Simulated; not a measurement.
**NbN: Quadrupolar parameters**

The cell is an entry of the Crystallography Open Database (COD), atoms as given.

```xyz
4
Lattice="2.9670 0.0000 0.0000 -1.4835 2.5695 0.0000 0.0000 0.0000 5.5380" Properties=species:S:1:pos:R:3 pbc="T T T"
Nb    0.0000    1.7130    1.3845
Nb    1.4835    0.8565    4.1535
N     0.0000    0.0000    0.0000
N     0.0000    0.0000    2.7690
```

Sites (sets of like atoms) are named by element and the number of their first atom in this list.

Computed with an electronic-structure code: DFT, PBE, plane waves and PAW, scalar-relativistic, collinear spin, 420 eV cutoff, Γ-centred 18×18×9 k-points, Fermi–Dirac smearing 0.05 eV. Start moments as typed (μB): 2 on each Nb, none on the rest.

V_zz is the principal component of the electric field gradient with the largest magnitude, η = (V_xx − V_yy)/V_zz and C_Q = eQV_zz/h.

93Nb: I = 9/2, Q = -320.0 mb; N-14: I = 1, Q = 20.44 mb. Nuclear quadrupole moments: year-2017 set (Pyykkö).

```csv
site,atoms (order as listed),first shell,"V_xx, V_yy, V_zz (10²¹ V/m²)",η,C_Q (MHz)
Nb,"1, 2",6 N at 2.20 Å,"-1.92, -1.92, 3.83",0.00,-29.6
N,"3, 4",6 Nb at 2.20 Å,"0.40, 0.40, -0.80",0.00,-0.395
```

An axis of threefold or higher order runs through Nb and N, so V_zz lies along it and η is zero.

At this cell the PBE pressure is 5 GPa, so with PBE the cell would grow if it were relaxed. With no gap above 0.1 eV, as in a metal, the gradients can converge slowly in k. Without spin–orbit coupling (the program notes it for Nb) the gradients can shift by some per cent, and by up to a factor of two, as the program warns. The start moments die out, and the run ends without spin.

Hardware: 1 thread of AMD EPYC 9R14 (Zen 4) (x86_64; 16 cores open to the job, memory cap 3.0 GiB, no GPU), a shared host with a load of 0.3 a core. Wall time 17 s, CPU time 17 s, peak memory 0.63 GiB.
